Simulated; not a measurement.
# AgNbO3 (Pm-3m) under strain

AgNbO3 (Pm-3m) from a database of computed structures, relaxed with r2SCAN. It is cubic, Pm-3m (No. 221); a = 3.961 Å in the conventional setting, 12.43 Å³ an atom. Around Nb lie 6 O at 1.98 Å; around Ag lie 12 O at 2.80 Å; around O lie 2 Nb at 1.98 Å and 4 Ag at 2.80 Å.

The axes x, y and z are those of this cell:
```xyz
5
Lattice="3.9615 0.0000 0.0000 0.0000 3.9615 0.0000 0.0000 0.0000 3.9615" Properties=species:S:1:pos:R:3 pbc="T T T"
Nb    0.0000    0.0000    0.0000
Ag    1.9807    1.9807    1.9807
O     1.9807    0.0000    0.0000
O     0.0000    1.9807    0.0000
O     0.0000    0.0000    1.9807
```

Unstrained: PBE gives an indirect gap of 1.453 eV, from M to X; the least direct gap is 1.640 eV at X. r2SCAN gives an indirect gap of 1.805 eV, from M to X; the least direct gap is 1.990 eV at X. The HSE06 gap is indirect, 2.700 eV (M to X), below the direct gap of 3.006 eV at X. Meshes: PBE 6×6×6, r2SCAN 6×6×6, HSE06 4×4×4. Strains are changes of length per length, and xy shears are angles. After each strain the atoms were relaxed again with r2SCAN in this cell and within any symmetry left, so distortions that break it or need a larger cell weren't tested; points keep the names that they have in the unstrained zone. Calculated for a static, non-magnetic cell.

Changes of the least gap in eV (an overlap counts as a negative gap):
```csv
strain,volume change (%),space group,PBE,r2SCAN,HSE06,"energy rise, r2SCAN (meV/atom)"
uniaxial -5.32 % along z,-5.3,P4/mmm,-0.031,-0.030,-0.032,56.7
"xy shear, engineering strain (angle) -2.49 %",0.0,Cmmm,-0.012,-0.012,-0.014,1.5
uniaxial +2.59 % along x,+2.6,P4/mmm,-0.051,-0.063,-0.084,10.1
```

Uniaxial -5.32 % along z, other directions held. HSE06: the gap goes from 2.700 to 2.668 eV (-0.032 eV). Stress change with r2SCAN, compression positive: xx +6.33, yy +6.33, zz +30.37 GPa.

Xy shear, engineering strain (angle) -2.49 %. HSE06: the gap goes from 2.700 to 2.686 eV (-0.014 eV). Stress change with r2SCAN, compression positive: xx 0.00, yy 0.00, zz +0.03, xy +1.58 GPa.

Uniaxial +2.59 % along x, other directions held. HSE06: the gap goes from 2.700 to 2.616 eV (-0.084 eV). Stress change with r2SCAN, compression positive: xx -9.51, yy -2.62, zz -2.62 GPa.

Spin-orbit coupling is left out.

The meshes of the hybrids are coarse, so their gaps aren't converged to the digits shown.

Wall time of the runs with 5 atoms in the input: PBE single point (4 runs), 1.1 to 2.3 s each; r2SCAN single point (4 runs), 3 to 5.3 s each; HSE06 single point (4 runs), 26 to 35 s each. They ran on 4 threads of Arm Neoverse V1. Launch command: `dft run input.yaml --threads 4 --pin off --max-ram 4608MiB --backend cpu --events-out ev --progress --plain --runs-dir out`. This isn't a like-for-like benchmark. The hosts were shared, and the program was a development build.
